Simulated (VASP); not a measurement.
Wanted: the native input for a VASP 6.6.1 run.

```yaml
Task: band structure
Functional: r2SCAN0
Potentials_or_basis: VASP PAW PBE potentials, release 64 (Te, Mg)
Cutoff: 520 eV
k_mesh: 4 × 4 × 2
Occupations: fermi-dirac, width 0.05 eV
Spin: no spin polarisation
Grid_for_exact_exchange_PRECFOCK: Fast
Exchange_at_q_=_0: truncated
Further_INCAR_settings: ALGO = Normal; EDIFF = 1e-07
```

The system is MgTe.

```xyz
4
Lattice="4.5200 0.0000 0.0000 -2.2600 3.9144 0.0000 0.0000 0.0000 7.3300" Properties=species:S:1:pos:R:3 pbc="T T T"
Te    2.2600    1.3048    6.4870
Te    0.0000    2.6096    2.8220
Mg    2.2600    1.3048    3.6650
Mg    0.0000    2.6096    0.0000
```

The input as run:

POSCAR

```
MgTe
1.0
    4.5200000000      0.0000000000      0.0000000000
   -2.2600000000      3.9144348251      0.0000000000
    0.0000000000      0.0000000000      7.3300000000
Te Mg
2 2
Direct
    0.6666666667      0.3333333333      0.8850000000
    0.3333333333      0.6666666667      0.3850000000
    0.6666666667      0.3333333333      0.5000000000
    0.3333333333      0.6666666667      0.0000000000
```

INCAR.step1

```
PREC = Accurate ; ENCUT = 520
EDIFF = 1E-5 ; ISMEAR = -1
SIGMA = 0.05 ; LREAL = F
LASPH = T ; NELM = 80
ALGO = Normal ; ISIF = 2
LWAVE = T ; LCHARG = F
GGA = PE
```

INCAR.step2

```
PREC = Accurate ; ENCUT = 520
EDIFF = 1E-7 ; ISMEAR = -1
SIGMA = 0.05 ; LREAL = F
LASPH = T ; NELM = 80
ALGO = Normal ; ISIF = 2
LWAVE = F ; LCHARG = F
METAGGA = R2SCAN ; LHFCALC = T
AEXX = 0.25 ; LMIXTAU = T
PRECFOCK = Fast ; ISTART = 1
HFRCUT = -1
```

KPOINTS

```
Automatic mesh
0
Gamma
  4 4 2
```

KPOINTS_OPT

```
path GMKGALHA,LM,KH
12
line-mode
reciprocal
 0.0000000000  0.0000000000  0.0000000000  G
 0.5000000000  0.0000000000  0.0000000000  M

 0.5000000000  0.0000000000  0.0000000000  M
 0.3333333333  0.3333333333  0.0000000000  K

 0.3333333333  0.3333333333  0.0000000000  K
 0.0000000000  0.0000000000  0.0000000000  G

 0.0000000000  0.0000000000  0.0000000000  G
 0.0000000000  0.0000000000  0.5000000000  A

 0.0000000000  0.0000000000  0.5000000000  A
 0.5000000000  0.0000000000  0.5000000000  L

 0.5000000000  0.0000000000  0.5000000000  L
 0.3333333333  0.3333333333  0.5000000000  H

 0.3333333333  0.3333333333  0.5000000000  H
 0.0000000000  0.0000000000  0.5000000000  A

 0.5000000000  0.0000000000  0.5000000000  L
 0.5000000000  0.0000000000  0.0000000000  M

 0.3333333333  0.3333333333  0.0000000000  K
 0.3333333333  0.3333333333  0.5000000000  H
```

Potentials or basis: VASP PAW PBE potentials, release 64 (Te, Mg).

Command:

```console
$ cat potpaw_PBE.64/Te/POTCAR potpaw_PBE.64/Mg/POTCAR > POTCAR
$ cp INCAR.step1 INCAR
$ mpirun -np 1 vasp_std > vasp.out
$ cp INCAR.step2 INCAR
$ mpirun -np 1 vasp_std > vasp.out
```

Results of the run:

* Pressure: 1.0 GPa
* Largest force: 0.236 eV/Å
* Band gap on the k mesh: 4.41 eV, direct
* Band gap along the path: 4.41 eV, direct

Caveat: the k mesh is coarse (spacing up to 0.43 Å⁻¹), so the values aren't converged, least of all with exact exchange; the PAW data sets were made with another functional, which shifts forces and pressure a little; spin-orbit coupling is left out, which moves the levels of the heavy elements.

Run time: 30 min on 1 thread of AMD EPYC 7R13 Processor (Zen 3) (shared host), peak memory 0.29 GiB.
